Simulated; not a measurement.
# SnH8N2F6: ¹¹⁹Sn Mössbauer parameters

Cell: a computed structure from the Materials Project (it need not be an observed phase), ions relaxed with PBE at fixed cell.

Space group P-3m1 (No. 164); a = 6.2864, c = 4.8407 Å, γ = 120.00°.

| site | Wyckoff | site symmetry | x | y | z |
| --- | --- | --- | --- | --- | --- |
| Sn | 1a | -3m. | 0.0000 | 0.0000 | 0.0000 |
| H2 | 2d | 3m. | 0.3333 | 0.6667 | 0.8670 |
| H4 | 6i | .m. | 0.5110 | 0.7555 | 0.5789 |
| N | 2d | 3m. | 0.3333 | 0.6667 | 0.6547 |
| F | 6i | .m. | 0.3050 | 0.1525 | 0.7684 |

One atom of each set is listed.

All values are calculated (DFT, PBE, plane waves and PAW, scalar-relativistic, 420 eV cutoff, Γ-centred 4×4×4 k-points, Fermi–Dirac smearing 0.02 eV), not measured.

Isomer shifts (against SnO₂) follow from the electron density at the nucleus, δ = α(ρ − ρ₀), with α = 0.099 mm s⁻¹ a₀³ and ρ₀ = 183191.44 a₀⁻³ from a line fitted to 8 measured compounds at this level of theory (rms miss 0.12 mm/s). ΔE_Q = ½eQV_zz(1 + η²/3)^½ with Q = -0.132 b for the 23.9 keV state.

(1) Where do the absorption lines lie?

Answers

(1) Sn (1 atom a cell): δ = -0.26, |ΔE_Q| = 0.14 mm/s, a doublet too narrow to resolve, seen as one line at -0.26 mm/s.

Without spin–orbit coupling (the program notes it for Sn) the gradients can shift by some per cent, and by up to a factor of two, as the program warns.

Cost: the run behind this (17 atoms in its input) took 41 s (wall time) on one thread of Arm Neoverse V2. Launch command: `dft run input.yaml --threads 1 --pin off --max-ram 2560MiB --backend cpu --events-out ev --progress --plain --runs-dir out`. The host was shared with other jobs. The program was a development build.
